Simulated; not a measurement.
# MoS2: notebook, part 2 of 2

Earlier steps stand in the parts before.

### Step 3. Relaxation of cell and atoms, PBE

input.yaml reads:

```yaml
crystal:
  lattice:
    - [3.1840155185, 0.0, 0.0]
    - [-1.5920077592, 2.757438325, 0.0]
    - [0.0, 0.0, 28.3873198]
  atoms:
    - { symbol: Mo, position: [0.3333333333, 0.6666666667, 0.22816477] }
    - { symbol: Mo, position: [0.3333333333, 0.6666666667, 0.77183523] }
    - { symbol: Mo, position: [0.6666666667, 0.3333333333, 0.0] }
    - { symbol: S, position: [0.6666666667, 0.3333333333, 0.17349309] }
    - { symbol: S, position: [0.6666666667, 0.3333333333, 0.71718751] }
    - { symbol: S, position: [0.3333333333, 0.6666666667, 0.94533412] }
    - { symbol: S, position: [0.6666666667, 0.3333333333, 0.28281249] }
    - { symbol: S, position: [0.6666666667, 0.3333333333, 0.82650691] }
    - { symbol: S, position: [0.3333333333, 0.6666666667, 0.05466588] }
hamiltonian:
  xc: pbe
  pseudopotentials: { kind: paw }
kpoints:
  mp_grid: { grid: [10, 10, 1] }
scf:
  occupations: { method: fermi_dirac, width: 0.05 }
output:
  forces: true
  stress: true
  eigenvalues: true
relax:
  f_tol: 0.01
  max_steps: 40
  cell: { stress_tol: 0.05 }
```

Potentials or basis: built-in PAW.

Run with:

```
> dft run input.yaml --threads 4 --pin off --max-ram 11264MiB --backend cpu --events-out ev --progress --plain --runs-dir out
```

Log:

```text
Warning: RAYON_NUM_THREADS=4 ignored (pool sized by the plan → 4); use --threads N
Engine: dft, aarch64-unknown-linux-gnu
Pseudopotentials: kind: paw
Pseudopotential: Mo, paw, valence charge 14, recommended cutoff 420 eV (normal), Mo.paw
Pseudopotential: S, paw, valence charge 6, recommended cutoff 420 eV (normal), S.paw
Functional definition: PBE
  parameter kappa = 0.804
  parameter beta = 0.06672455060314922
  exchange = pbe_x(kappa = kappa, mu = beta*pi^2/3)
  correlation = pbe_c(beta = beta)
Crystal: 9 atoms, lattice volume = 249.233 Å³
Basis set: ecut = 420 eV, 4895 PW (Γ), exchange–correlation on 48×48×384 points (8 copies of the dense FFT grid, shifted against one another)
Bands: 48, of which v1, the nominal top of the filled ones, is band 39 counted from 1 (38 counted from 0)
Symmetry: 12 space group operations
Space group: P-6m2 (ITA 187), of the structure as read, at distance tolerance 6.3e-5 Å
k-points: 14 of 100 (time reversal used)
Non-local potential: Mo, projectors of the file, l = 0: 3, l = 1: 2, l = 2: 2, l = 3: 1
Non-local potential: S, projectors of the file, l = 0: 2, l = 1: 2, l = 2: 2
[... 147 lines left out ...]
  E_ewald      = 9415.892106
  E_smearing   = -0.000000  (= −TS)
  E_closure    = 0.000000  (closes the sum)
  Σ components = -20288.457420   (vs F -20288.457420, Δ=0.00e0)
--- Forces (eV/Å), atoms counted from 1 ---
  atom   1  Mo    -0.00000000    -0.00000000     0.00010195
  atom   2  Mo    -0.00000000    -0.00000000    -0.00010195
  atom   3  Mo     0.00000000     0.00000000     0.00000000
  atom   4  S      0.00000000    -0.00000000     0.00018880
  atom   5  S      0.00000000    -0.00000000    -0.00011217
  atom   6  S     -0.00000000     0.00000000     0.00003761
  atom   7  S      0.00000000    -0.00000000     0.00011217
  atom   8  S      0.00000000    -0.00000000    -0.00018880
  atom   9  S     -0.00000000     0.00000000    -0.00003761
  max |Σ_I F_I| component: 6.71e-17 eV/Å
--- Stress (GPa, compression-positive) ---
        0.001836       0.000000      -0.000000
        0.000000       0.001836       0.000000
       -0.000000       0.000000       0.003438
  P = ⅓ Tr σ = 0.0024 GPa (0.024 kbar)
--- Band table (eV; the first three rows and the last of 14) ---
  k-point 0: bands = ["-56.8783", "-56.8783", "-56.8783", "-31.0130", "-31.0129", "-31.0129", "-30.8086", "-30.8086", "-30.8085", "-30.8085", "-30.8085", "-30.8085", "-10.0893", "-10.0816", "-10.0741", "-8.7911", "-8.7770", "-8.7635", "-1.6616", "-1.5989", "-1.5359", "1.3868", "1.3868", "1.3870", "1.3870", "1.3872", "1.3872", "2.0172", "2.2207", "2.4436", "2.4900", "2.4900", "2.4908", "2.4908", "2.4916", "2.4916", "3.8687", "4.0195", "4.1571", "6.7479", "6.7479", "6.7488", "6.7488", "6.7494", "6.7494", "6.9925", "6.9925", "6.9967"]
  k-point 1: bands = ["-56.8748", "-56.8747", "-56.8747", "-31.0060", "-31.0059", "-31.0059", "-30.8446", "-30.8446", "-30.8446", "-30.8168", "-30.8167", "-30.8167", "-9.9432", "-9.9356", "-9.9282", "-8.7305", "-8.7170", "-8.7042", "-1.4960", "-1.4339", "-1.3714", "1.0684", "1.0690", "1.0697", "1.5092", "1.5389", "1.5394", "1.5397", "1.6100", "1.6997", "2.2626", "2.2637", "2.2646", "2.7816", "2.8700", "2.9866", "3.8173", "3.9354", "4.0379", "6.5641", "6.5671", "6.5908", "6.6000", "6.6476", "6.6893", "6.8300", "6.8353", "6.8403"]
  k-point 2: bands = ["-56.8656", "-56.8655", "-56.8655", "-30.9875", "-30.9874", "-30.9874", "-30.9381", "-30.9380", "-30.9380", "-30.8382", "-30.8381", "-30.8381", "-9.5384", "-9.5311", "-9.5241", "-8.5628", "-8.5513", "-8.5404", "-1.1251", "-1.0694", "-1.0134", "0.4182", "0.4240", "0.4307", "0.7747", "0.8322", "0.8832", "1.7704", "1.7718", "1.7730", "1.9481", "1.9491", "1.9500", "2.7554", "2.8436", "2.9429", "3.5120", "3.5548", "3.5893", "6.0887", "6.1926", "6.3144", "6.4915", "6.4979", "6.5039", "6.6032", "6.6732", "6.7319"]
  k-point 13: bands = ["-56.8373", "-56.8373", "-56.8373", "-31.1011", "-31.1010", "-31.1010", "-31.0198", "-31.0198", "-31.0198", "-30.9308", "-30.9307", "-30.9307", "-8.0036", "-8.0021", "-8.0009", "-7.9017", "-7.9002", "-7.8990", "-1.3167", "-1.3118", "-1.3070", "-0.8167", "-0.8099", "-0.8037", "0.1916", "0.1950", "0.1981", "0.5234", "0.5363", "0.5502", "1.0152", "1.0393", "1.0591", "1.9569", "1.9700", "1.9835", "3.8523", "3.8598", "3.8670", "5.7831", "5.7887", "5.7938", "7.0163", "7.0839", "7.1537", "7.3504", "7.3789", "7.4019"]
--- Relaxed structure (7 steps of the walk, 7 accepted, 1 SCFs on fresh bases) ---
  F+E_penalty+E_count = -20288.45742035 eV   max|allowed force component| = 1.888e-4 eV/Å   (the final SCF, on the basis selected at the relaxed cell)
  cell:  # Å, volume = 261.6942 Å³
    - [3.184909619843366, -2.8875597257058905e-11, -2.5984594016624798e-34]
    - [-1.5924548098966762, 2.7582126395562323, -4.326599930672232e-34]
    - [-2.3166752045102885e-33, -5.791688011275724e-33, 29.78991375878238]
  atoms:
    - { symbol: Mo, position: [0.33333333333333326, 0.6666666666666664, 0.24741871036490234] }
    - { symbol: Mo, position: [0.33333333333333326, 0.6666666666666664, 0.7525812896350975] }
    - { symbol: Mo, position: [0.6666666666666666, 0.33333333333333326, 1.8672224048335752e-20] }
    - { symbol: S, position: [0.6666666666666666, 0.33333333333333326, 0.19496253335209007] }
    - { symbol: S, position: [0.6666666666666666, 0.33333333333333326, 0.7001279965422738] }
    - { symbol: S, position: [0.33333333333333326, 0.6666666666666664, 0.9475445267333018] }
    - { symbol: S, position: [0.6666666666666666, 0.33333333333333326, 0.29987200345772624] }
    - { symbol: S, position: [0.6666666666666666, 0.33333333333333326, 0.8050374666479096] }
    - { symbol: S, position: [0.33333333333333326, 0.6666666666666664, 0.05245547326669825] }
```

Wall time 42 s (4 threads of Arm Neoverse V1, shared host); peak memory 0.68 GiB.

Results:

* Free energy: -20288.4574 eV
* Relaxed volume: 29.08 Å³/atom
* Relaxed cell: a = 3.185 Å, b = 3.185 Å, c = 29.790 Å, α = 90.00°, β = 90.00°, γ = 120.00°
* Space group after relaxing (to 0.05 Å): P-6m2 (No. 187)
* Energy gained by relaxing: 4.0 meV/atom
* Ionic steps: 8
* Band gap on the k mesh: 1.63 eV, indirect (least direct gap 1.92 eV)

The path:
```
step  energy change (eV)  largest force (eV/Å)  volume (Å³)
   1              0.0000                0.2168       249.23
   2             -0.0249                0.0860       253.11
   3             -0.0307                0.0078       257.66
   4             -0.0340                0.0202       258.59
   5             -0.0350                0.0090       260.10
   6             -0.0351                0.0026       261.20
   7             -0.0351                0.0002       261.69
   8             -0.0362                0.0002       261.69
```

Final structure:
```
Mo S
1.0
     3.18491    0.00000    0.00000
    -1.59245    2.75821    0.00000
     0.00000    0.00000   29.78991
Mo S
3 6
Cartesian
  0.0000 1.8388 7.3706
  0.0000 1.8388 22.4193
  1.5925 0.9194 0.0000
  1.5925 0.9194 5.8079
  1.5925 0.9194 20.8568
  0.0000 1.8388 28.2273
  1.5925 0.9194 8.9332
  1.5925 0.9194 23.9820
  0.0000 1.8388 1.5626
```

Levels at points of the mesh, in eV from the valence-band top:
```tsv
k point	band 37	band 38	band 39	band 40	band 41	band 42
(0.00, 0.00, 0.00)	-0.29	-0.14	0.00	2.59	2.59	2.59
(0.00, -0.50, 0.00)	-0.79	-0.79	-0.79	2.07	2.07	2.07
```

Caveat: the plane-wave basis is chosen anew once the cell has moved, so the energies of steps on either side of that aren't comparable.

### Step 4. Relaxation of cell and atoms, PBE

input.yaml, as its differences from that of step 3:

```diff
@@ -19,3 +19,3 @@
 kpoints:
-  mp_grid: { grid: [10, 10, 1] }
+  mp_grid: { grid: [7, 7, 1] }
 scf:
@@ -26,2 +26,6 @@
   eigenvalues: true
+  write_density: true
+  write_potential: true
+  elf: true
+  volumetric_format: npy
 relax:
```

Run with:

```
> dft run input.yaml --threads 4 --pin off --max-ram 11264MiB --backend cpu --events-out ev --progress --plain --runs-dir out
```

It took 33 s on 4 threads of Arm Neoverse V1, shared host; peak memory 0.63 GiB.

The run converged. Its results:

- Free energy: -20288.4581 eV
- Relaxed volume: 29.07 Å³/atom
- Relaxed cell: a = 3.185 Å, b = 3.185 Å, c = 29.787 Å, α = 90.00°, β = 90.00°, γ = 120.00°
- Space group after relaxing (to 0.05 Å): P-6m2 (No. 187)
- Energy gained by relaxing: 4.0 meV/atom
- Ionic steps: 8
- Band gap on the k mesh: 1.74 eV, indirect (least direct gap 2.13 eV)

Step by step:
```
step  energy change (eV)  largest force (eV/Å)  volume (Å³)
   1              0.0000                0.2164       249.23
   2             -0.0247                0.0855       253.10
   3             -0.0305                0.0076       257.62
   4             -0.0338                0.0197       258.55
   5             -0.0347                0.0089       260.04
   6             -0.0349                0.0025       261.17
   7             -0.0349                0.0002       261.66
   8             -0.0360                0.0002       261.66
```

Final structure:
```xyz
9
Lattice="3.1849 0.0000 0.0000 -1.5925 2.7582 0.0000 0.0000 0.0000 29.7866" Properties=species:S:1:pos:R:3 pbc="T T T"
Mo    0.0000    1.8388    7.3676
Mo    0.0000    1.8388   22.4190
Mo    1.5925    0.9194    0.0000
S     1.5925    0.9194    5.8049
S     1.5925    0.9194   20.8565
S     0.0000    1.8388   28.2240
S     1.5925    0.9194    8.9302
S     1.5925    0.9194   23.9817
S     0.0000    1.8388    1.5626
```

Levels at points of the mesh, in eV from the valence-band top:
```
           k point  band 36  band 37  band 38  band 39  band 40  band 41  band 42  band 43
(0.00, 0.00, 0.00)    -1.67    -0.29    -0.14     0.00     2.59     2.59     2.59     2.59
```

Caveat: odd divisions of the mesh miss points on the zone boundary, where band edges often lie, so the gap on the mesh can be too wide; the plane-wave basis is chosen anew once the cell has moved, so the energies of steps on either side of that aren't comparable.

### Step 5. Overview

| task | cell | k mesh | gap on the mesh (eV) | relaxed volume (Å³/atom) |
| --- | --- | --- | --- | --- |
| relaxation of the atoms | atoms relaxed from: strained by -2 % | 7 × 7 × 1 | 1.71 | - |
| relaxation of cell and atoms | relaxed | 10 × 10 × 1 | 1.63 | 29.08 |
| relaxation of cell and atoms | relaxed | 7 × 7 × 1 | 1.74 | 29.07 |

Alike in all rows: level PBE; potentials or basis built-in PAW; no spin polarisation; cutoff (eV) 420; smearing fermi-dirac 0.05 eV.

Caveats: odd divisions of the mesh miss points on the zone boundary, where band edges often lie, so the gap on the mesh can be too wide (some runs); the plane-wave basis is chosen anew once the cell has moved, so the energies of steps on either side of that aren't comparable (some runs); the thresholds are loose for stress (some runs).

Total energies depend on the potentials used, so only differences within one code and one set of settings carry meaning.
